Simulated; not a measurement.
# Rh: predicting SCF behaviour

Rh is taken as a measured crystal structure (space group Fm-3m), 1 atom in the cell. Source: COD entry 1534917; the sample's temperature and pressure aren't taken into account, and it need not be the stable phase.

```
Rh
1.0
     0.00000    1.91500    1.91500
     1.91500    0.00000    1.91500
     1.91500    1.91500    0.00000
Rh
1
Direct
  0.00000 0.00000 0.00000
```

Site labels below count the atoms in this order, from 1.

Computed with DFT, PBE, PAW, plane waves, scalar-relativistic (development build ahead of 0.2.0).

```yaml
Plane-wave_cutoff: 420 eV
k-point_mesh: 14×14×14 (Γ-centred)
Occupations: Fermi–Dirac smearing, 0.05 eV
Spin: off
```

The starting density is a sum of atomic densities corrected by a trained network, so it is already close to self-consistency.

Default run: converged in 6 iterations, with no gap on the k-mesh. The search for lower states is off, and runs that name a mixer don't switch to direct minimisation.

**Question.** Change to cutoff 250 eV (limit 50 iterations). Does it converge, and to what?

**Answer.** Converged in 7 iterations: free energy shifted by +1559 meV/atom, so these numbers say nothing of the material, pressure 11.0 GPa against 0.1.

**Question.** What happens with MSR1 mixing, preconditioner Resta (limit 50 iterations)?

**Answer.** Converged in 6 iterations: the same free energy, Resta's filter was dropped, as the levels read as a metal's, so the mixing went unfiltered.

**Question.** What happens with fixed occupations (limit 50 iterations)?

**Answer.** Input refused. inconsistent input (scf.occupations.method, magnetization): a σ = 0 step fill (method: fixed, or a smearing width below the step floor) cannot realise an odd electron count (17) without a locked total moment — the per-k integer fill puts the same N_el/2 bands in each spin channel; [...]

**Question.** Change to 1 band beyond the filled ones (limit 50 iterations). Does it converge, and to what?

**Answer.** Converged in 6 iterations: the same free energy.

Cost: 4 of the runs behind this needed 0.79 to 1.4 s of wall time each, on 2 threads of Arm Neoverse N1. Launch command: `dft run input.yaml --threads 2 --pin off --max-ram 5120MiB --backend cpu --events-out ev --progress --plain --runs-dir out`. The hosts were shared with other jobs, which can slow a run.
